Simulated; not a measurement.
## Calculated gradients around a point defect for ZrO2 with Se replacing O

Defect: Se replacing O, neutral cell, 48 atoms; a supercell of ZrO2 (space group Pca2_1) built from a structure deposited in the COD, with the ions relaxed around the defect (PBE).

```
CELL_PARAMETERS angstrom
-5.26000 5.06800 5.07700
5.26000 -5.06800 5.07700
5.26000 5.06800 -5.07700
ATOMIC_POSITIONS crystal
Zr 0.74708 0.86442 0.84948
Zr 0.23641 0.31848 0.88472
Zr 0.24416 0.86092 0.35535
Zr 0.74940 0.36559 0.35553
Zr 0.26733 0.14149 0.16890
Zr 0.74628 0.62766 0.13399
Zr 0.76726 0.13671 0.64529
Zr 0.28220 0.69370 0.66304
Zr 0.50557 0.61480 0.36987
Zr 0.98117 0.07306 0.34419
Zr 0.01096 0.61168 0.86982
Zr 0.53246 0.12815 0.87800
Zr 0.50334 0.39804 0.63879
Zr 0.97906 0.85782 0.62226
Zr 0.99716 0.39234 0.13510
Zr 0.48980 0.89928 0.13143
O 0.89244 0.74566 0.77589
O 0.43486 0.28088 0.80432
O 0.41337 0.76758 0.28042
O 0.89377 0.24676 0.26383
O 0.23159 0.37411 0.19638
O 0.71233 0.86144 0.20970
O 0.73576 0.37393 0.71626
O 0.24729 0.91515 0.71201
O 0.47739 0.51392 0.10227
O 0.98129 0.00775 0.10247
O 0.98748 0.56642 0.59248
O 0.48951 0.01048 0.60483
O 0.66706 0.63501 0.89725
O 0.13516 0.08844 0.89963
O 0.17168 0.62826 0.39478
O 0.67536 0.13812 0.40290
Se 0.19218 0.38248 0.61686
O 0.72493 0.87633 0.61158
O 0.74046 0.38819 0.12184
O 0.22971 0.88728 0.12361
O 0.52251 0.37017 0.39654
O 0.00438 0.84217 0.36472
O 0.02749 0.37054 0.87821
O 0.53944 0.89079 0.90117
O 0.27044 0.12894 0.41154
O 0.74931 0.62631 0.38820
O 0.78464 0.14111 0.90082
O 0.26643 0.67462 0.89962
O 0.48057 0.62187 0.60072
O 0.97542 0.07948 0.59458
O 0.98173 0.60853 0.09139
O 0.47638 0.12515 0.09741
```

Atoms are numbered from 1 in the order listed; like atoms form one site, named after its first atom.

The defect sits at fractional position (0.1922, 0.3825, 0.6169).

Level of theory: DFT, PBE, plane waves and PAW, scalar-relativistic, 420 eV cutoff, Γ-centred 3×3×3 k-points, Fermi–Dirac smearing 0.01 eV.

C_Q = eQV_zz/h, which is 24.18 MHz for Q = 1 b and V_zz = 10²¹ V/m²; η = (V_xx − V_yy)/V_zz.

Moments used: Q(91Zr) = -176.0 mb; Q(17O) = -25.58 mb. A dash for C_Q marks nuclei without such a moment.

The last gradient column comes from a run on the pure host: its own cell of 12 atoms at the same lattice, PBE, 5×5×5 k-points, ions relaxed with PBE. Small differences can come from the two k-meshes. Its pressure is 6 GPa.

Q: What gradients do the nuclei at and around the defect feel?

A: The run is not spin-polarised.

```
site  atoms alike  distance (Å)  V_zz (10²¹ V/m²)     η  C_Q (MHz)  V_zz (η) in the pure host
  Se            1          0.00              3.96  0.60          –              O 2.09 (0.23)
 Zr8            1          2.45             10.55  0.57      -44.9                4.42 (0.82)
Zr10            1          2.48              7.37  0.54      -31.4                4.42 (0.82)
 Zr2            1          2.54            -11.04  0.60       47.0                4.42 (0.82)
 O46            1          2.61             -2.82  0.82       1.75                2.09 (0.23)
Zr13            1          2.66              5.48  0.45      -23.3                4.42 (0.82)
 O44            1          2.69              1.60  0.95     -0.989                2.09 (0.23)
 O45            1          2.79              2.34  0.42      -1.45                2.09 (0.23)
 O18            1          2.83              2.76  0.61      -1.71               -2.53 (0.65)
Zr11            1          3.73              9.30  0.38      -39.6                4.42 (0.82)
 Zr3            1          4.79             -5.36  0.39       22.8                4.42 (0.82)
 O48            1          5.47             -1.73  0.61       1.07                2.09 (0.23)
```

The nearest sites are listed, then the nearest (where missing) and the farthest of each element, and those where the tensor moves most: 12 of 48 sites, with |V_zz| up to 8.37 on the others.

Against the pure host, among the host's own atoms, the gradient tensor moves most on Zr2 at 2.54 Å, by 11.09 along its most changed direction (V_zz from 4.42 to -11.04, now along another axis); on O48, the farthest listed (5.47 Å), it moves by 1.36. On Zr10, Zr2, O46, O44, O18, Zr11, Zr3 and O48 the largest value lies along another axis than in the host, so the two V_zz can't be compared directly.

The impurity has 4 Zr at 2.45–2.66 Å.

The defect repeats with the cell of 48 atoms, so it feels its images. O48 lies about as near to a second image as to the first, so V_zz and η there (zeros too) aren't those beside a lone defect. Without spin–orbit coupling (the program notes it for Zr) the gradients can shift by some per cent, and by up to a factor of two, as the program warns. The cell keeps the host's lattice, and with the defect in it the PBE pressure is 14 GPa. Where η is near 1 the sign of V_zz means little.

Run times: of two timed runs behind this (inputs of 12 to 48 atoms), the shorter needed 2.2 min of wall time and the longer 7.1 min, on 1 to 4 threads of AMD EPYC 7R43 (Zen 3) or Arm Neoverse V1. Launch command of the longer: `dft run input.yaml --threads 4 --pin off --max-ram 8192MiB --backend cpu --events-out ev --progress --plain --runs-dir out`. The machines were shared, so the times are rough. The program was a development build.
